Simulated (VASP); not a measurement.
# SnS2 in VASP: notebook

Runs on SnS2. Level: PBEsol. Tasks: single point.

All numbers are computed with VASP 6.6.1; they aren't measurements. Logs are shortened: lines on timing, memory, paths and dates and some standing lists are left out, and cuts for length are marked.

## Step 1: Starting point

The cell holds a slab with vacuum, 3 atoms: a = 3.639 Å, b = 3.639 Å, c = 20.934 Å, α = 90.00°, β = 90.00°, γ = 120.00°.

## Step 2: Single point, PBEsol

File INCAR:

```
PREC = Accurate
ENCUT = 500
EDIFF = 1E-7
ISMEAR = 0
SIGMA = 0.05
LREAL = F
LASPH = T
NELM = 120
ALGO = Normal
ISIF = 2
LWAVE = F
LCHARG = F
LDIPOL = T
IDIPOL = 3
DIPOL = 0.5 0.5 0.500
GGA = PS
NBANDS = 24
LVHAR = T
LVACPOTAV = T
```

File KPOINTS:

```
regular mesh
0
Gamma
  9 9 1
```

File POSCAR:

```
SnS2
1.0
    3.6390000000      0.0000000000      0.0000000000
   -1.8195000000      3.1514664400      0.0000000000
    0.0000000000      0.0000000000     20.9340000000
S Sn
2 1
Direct
    0.6666666667      0.3333333333      0.4299226139
    0.3333333333      0.6666666667      0.5700773861
    0.0000000000      0.0000000000      0.5000000000
```

Potentials or basis: VASP PAW PBE potentials, release 64 (S, Sn_d).

Command:

```
> cat potpaw_PBE.64/S/POTCAR potpaw_PBE.64/Sn_d/POTCAR > POTCAR
> mpirun -np 1 vasp_std > vasp.out
```

OUTCAR:

```text
PREC = Accurate
   ENCUT = 500
   EDIFF = 1E-7
   ISMEAR = 0
   LREAL = F
   LASPH = T
   NELM = 120
   ISIF = 2
   GGA = PS

 Found     12 irreducible k-points:

 Following reciprocal coordinates:
            Coordinates               Weight
  0.000000  0.000000  0.000000      1.000000
  0.111111  0.000000  0.000000      6.000000
  0.222222  0.000000  0.000000      6.000000
  0.333333  0.000000  0.000000      6.000000
  0.444444  0.000000  0.000000      6.000000
  0.111111  0.111111  0.000000      6.000000
   k-points           NKPTS =     12   k-points in BZ     NKDIM =     12   number of bands    NBANDS=     24
   number of dos      NEDOS =    301   number of ions     NIONS =      3
   total plane-waves  NPLWV = 125440
   dimension x,y,z NGX =    28 NGY =   28 NGZ =  160
   dimension x,y,z NGXF=    56 NGYF=   56 NGZF=  320
   ions per type =               2   1
   NGX,Y,Z   is equivalent  to a cutoff of  12.79, 12.79, 12.71 a.u.
   NGXF,Y,Z  is equivalent  to a cutoff of  25.58, 25.58, 25.41 a.u.
 SYSTEM =  unknown system
   PREC   = accura    normal or accurate (medium, high low for compatibility)
   ISTART =      0    job   : 0-new  1-cont  2-samecut
   ICHARG =      2    charge: 1-file 2-atom 10-const
   ISPIN  =      1    spin polarized calculation?
   LNONCOLLINEAR =      F non collinear calculations
   LSORBIT =      F    spin-orbit coupling
   LASPH  =      T    aspherical Exc in radial PAW
   ENCUT  =  500.0 eV  36.75 Ry    6.06 a.u.   6.63  6.63 38.17*2*pi/ulx,y,z
   NELM   =    120;   NELMIN=  2; NELMDL= -5     # of ELM steps
   EDIFF  = 0.1E-06   stopping-criterion for ELM
   LREAL  =      F    real-space projection
   EDIFFG = 0.1E-05   stopping-criterion for IOM
   NSW    =      0    number of steps for IOM
   IBRION =     -1    ionic relax: 0-MD 1-quasi-New 2-CG
   NFREE  =      0    steps in history (QN), initial steepest desc. (CG)
   ISIF   =      2    stress and relaxation
   ISYM   =      2    0-nonsym 1-usesym 2-fastsym
   POTIM  = 0.5000    time-step for ionic-motion
   TEBEG  =    0.0;   TEEND  =   0.0 temperature during run
   PSTRESS=    0.0 pullay stress
   NELECT =      26.0000    total number of electrons
   NUPDOWN=      -1.0000    fix difference up-down
   EMIN   =  10.00;   EMAX   =-10.00  energy-range for DOS
   EFERMI =   0.00;   METHOD = LEGACY
   ISMEAR =     0;   SIGMA  =   0.05  broadening in eV -4-tet -1-fermi 0-gaus
   EFERMI_NEDOS =   21; number of points for ismear=-14 and -15
   IALGO  =     38    algorithm
   IMIX   =      4    mixing-type and parameters
     AMIX     =   0.40;   BMIX     =  1.00
     AMIX_MAG =   1.60;   BMIX_MAG =  1.00
  volume/ion in A,a.u.               =      80.03       540.04
  Fermi-wavevector in a.u.,A,eV,Ry     =   0.780340  1.474628  8.284993  0.608930
  Thomas-Fermi vector in A             =   1.883630
   LORBIT       =      0    0 simple, 1 ext, 2 COOP (PROOUT), +10 PAW based schemes
   GGA     = PS    functional components
   LHFCALC =     F    Hartree Fock is set to
   AEXX    =    0.0000 exact exchange contribution
   IVDW    =     0    specifies the selected vdW correction
   LEPSILON=     F    determine dielectric tensor
   LRPA    =     F    only Hartree local field effects (RPA)
 non-spin polarized calculation
 Gauss-broadening in eV      SIGMA  =   0.05
  energy-cutoff  :      500.00
  volume of cell :      240.08
 maximum number of plane-waves:      6153
 NGX is ok and might be reduce to    28
   NGX = 13   NGY = 13   NGZ = 77

 number of electron      26.0000002 magnetization

 dipolmoment           0.000000      0.000000     -0.000000 electrons x Angstroem

 Free energy of the ion-electron system (eV)
  ---------------------------------------------------
  ext. energy  EPLUGINS =         0.00000000
  ---------------------------------------------------
  free energy    TOTEN  =       -14.24058287 eV

  energy without entropy =      -14.24058287  energy(sigma->0) =      -14.24058287

 E-fermi :  -3.2592     XC(G=0):  -3.1851

 val. band max:       -3.5761858157   @ k =   0.1111   0.0000   0.0000
 cond. band min:      -1.9526344589   @ k =   0.4444   0.0000   0.0000
 fundamental gap:      1.6235513568
 Fermi energy:        -3.2592362348

 k-point     1 :       0.0000    0.0000    0.0000
  band No.  band energies     occupation
      1     -24.2603      2.00000
      2     -24.2603      2.00000
      3     -24.2145      2.00000
      4     -24.1855      2.00000
      5     -24.1855      2.00000
      6     -17.1794      2.00000
[... 16 lines left out ...]
     23       5.8401      0.00000
     24       5.8401      0.00000

 k-point     2 :       0.1111    0.0000    0.0000
  band No.  band energies     occupation
      1     -24.2685      2.00000
      2     -24.2526      2.00000
      3     -24.2086      2.00000
      4     -24.1907      2.00000
      5     -24.1849      2.00000
      6     -17.0387      2.00000
[... 16 lines left out ...]
     23       5.5240      0.00000
     24       6.0118      0.00000

 k-point     3 :       0.2222    0.0000    0.0000
  band No.  band energies     occupation
      1     -24.2924      2.00000
      2     -24.2367      2.00000
      3     -24.2065      2.00000
      4     -24.1879      2.00000
      5     -24.1797      2.00000
      6     -16.6296      2.00000
[... 16 lines left out ...]
     23       5.7993      0.00000
     24       6.2166      0.00000

 k-point     4 :       0.3333    0.0000    0.0000
  band No.  band energies     occupation
      1     -24.3219      2.00000
      2     -24.2273      2.00000
      3     -24.2182      2.00000
      4     -24.1680      2.00000
      5     -24.1647      2.00000
      6     -16.0100      2.00000
[... 16 lines left out ...]
     23       6.4893      0.00000
     24       6.8387      0.00000

 k-point     5 :       0.4444    0.0000    0.0000
  band No.  band energies     occupation
      1     -24.3418      2.00000
      2     -24.2257      2.00000
      3     -24.2256      2.00000
      4     -24.1547      2.00000
      5     -24.1506      2.00000
      6     -15.3712      2.00000
[... 16 lines left out ...]
     23       7.1305      0.00000
     24       7.3350      0.00000

 k-point     6 :       0.1111    0.1111    0.0000
  band No.  band energies     occupation
      1     -24.2816      2.00000
      2     -24.2447      2.00000
      3     -24.1985      2.00000
      4     -24.1984      2.00000
      5     -24.1806      2.00000
      6     -16.7633      2.00000
[... 16 lines left out ...]
     23       5.3536      0.00000
     24       6.0450      0.00000

 [... further k-points ...]

------------------------ aborting loop because EDIFF is reached ----------------------------------------

  FORCE on cell =-STRESS in cart. coord.  units (eV):
  Direction    XX          YY          ZZ          XY          YZ          ZX
  --------------------------------------------------------------------------------------
  -------------------------------------------------------------------------------------
  Total        0.2350454      0.2350454      0.2920016      0.0000000      0.0000000      0.0000000
  in kB        1.5686115      1.5686115      1.9487172      0.0000000      0.0000000      0.0000000
  external PRESSURE =       1.6953134 kB  Pullay stress =       0.0000000 kB

 VOLUME and BASIS-vectors are now :
 -----------------------------------------------------------------------------
  energy-cutoff  :      500.00
  volume of cell :      240.08
      direct lattice vectors                 reciprocal lattice vectors
     3.639000000  0.000000000  0.000000000     0.274800769  0.158656298  0.000000000
    -1.819500000  3.151466440  0.000000000     0.000000000  0.317312597  0.000000000
     0.000000000  0.000000000 20.934000000     0.000000000  0.000000000  0.047769179

 POSITION                                       TOTAL-FORCE (eV/Angst)
 -----------------------------------------------------------------------------------
      1.81950      1.05049      9.00000         0.000000      0.000000     -0.108245
     -0.00000      2.10098     11.93400        -0.000000     -0.000000      0.108245
      0.00000      0.00000     10.46700        -0.000000      0.000000      0.000000
 -----------------------------------------------------------------------------------
    total drift:                               -0.000000      0.000000      0.000000

  FREE ENERGIE OF THE ION-ELECTRON SYSTEM (eV)
  ---------------------------------------------------
  free  energy   TOTEN  =       -14.2405828685 eV

  energy  without entropy=      -14.2405828685  energy(sigma->0) =      -14.24058287

 vacuum level on the upper side and lower side of the slab         3.170         3.170
```

It took 51 s on 1 thread of Intel Xeon 6975P-C (Granite Rapids), shared host; peak memory 0.36 GiB.

These settings aren't checked as converged: the numbers below hold their error.

What came out:

```yaml
Free_energy: -14.2406 eV
Largest_force: 0.108 eV/Å
Band_gap_on_the_k_mesh: 1.62 eV, indirect (least direct gap 1.88 eV)
Ionisation_potential_of_the_upper_face: 6.75 eV
```

Caveat: the PAW data sets were made with another functional, which shifts forces and pressure a little; spin-orbit coupling is left out, which moves the levels of the heavy elements.

## Step 3: Single point, PBEsol

This run uses another cell than the first one, of 57.09 Å³/atom, 0.713 times its volume.

Edit INCAR of step 2 so:

```diff
@@ -1,3 +1,3 @@
 PREC = Accurate
-ENCUT = 500
+ENCUT = 350
 EDIFF = 1E-7
```

File KPOINTS:

```
regular mesh
0
Gamma
  3 3 1
```

File POSCAR:

```
SnS2
1.0
    3.6390000000      0.0000000000      0.0000000000
   -1.8195000000      3.1514664400      0.0000000000
    0.0000000000      0.0000000000     14.9340000000
S Sn
2 1
Direct
    0.6666666667      0.3333333333      0.4017677782
    0.3333333333      0.6666666667      0.5982322218
    0.0000000000      0.0000000000      0.5000000000
```

Potentials or basis: VASP PAW PBE potentials, release 64 (S, Sn_d).

Command:

```
> cat potpaw_PBE.64/S/POTCAR potpaw_PBE.64/Sn_d/POTCAR > POTCAR
> mpirun -np 1 vasp_std > vasp.out
```

It took 7.8 s on 1 thread of Intel Xeon 6975P-C (Granite Rapids), shared host; peak memory 0.21 GiB.

These settings aren't checked as converged: the numbers below hold their error.

What came out:

- Free energy: -13.8869 eV
- Largest force: 0.035 eV/Å
- Band gap on the k mesh: 2.15 eV, indirect (least direct gap 2.22 eV)
- Ionisation potential of the upper face: 6.74 eV

Caveat: the k mesh is coarse (spacing up to 0.66 Å⁻¹), so the values aren't converged; the PAW data sets were made with another functional, which shifts forces and pressure a little; spin-orbit coupling is left out, which moves the levels of the heavy elements.

## Step 4: Single point, PBEsol

This run uses another cell than the first one, of 34.15 Å³/atom, 0.427 times its volume.

Edit INCAR of step 3 so:

```diff
@@ -1,3 +1,3 @@
 PREC = Accurate
-ENCUT = 350
+ENCUT = 400
 EDIFF = 1E-7
```

File KPOINTS:

```
regular mesh
0
Gamma
  5 5 1
```

File POSCAR:

```
SnS2
1.0
    3.6390000000      0.0000000000      0.0000000000
   -1.8195000000      3.1514664400      0.0000000000
    0.0000000000      0.0000000000      8.9340000000
S Sn
2 1
Direct
    0.6666666667      0.3333333333      0.3357958361
    0.3333333333      0.6666666667      0.6642041639
    0.0000000000      0.0000000000      0.5000000000
```

Command:

```
> cat potpaw_PBE.64/S/POTCAR potpaw_PBE.64/Sn_d/POTCAR > POTCAR
> mpirun -np 1 vasp_std > vasp.out
```

Run time: 4.6 s. Hardware: 1 thread of Intel Xeon 6975P-C (Granite Rapids), shared host; peak memory 0.17 GiB.

These settings aren't checked as converged: the numbers below hold their error.

Results:

```
Free energy            : -14.2142 eV
Largest force          : 0.089 eV/Å
Band gap on the k mesh : 1.78 eV, indirect (least direct gap 1.98 eV)
```

Caveat: the PAW data sets were made with another functional, which shifts forces and pressure a little; spin-orbit coupling is left out, which moves the levels of the heavy elements.
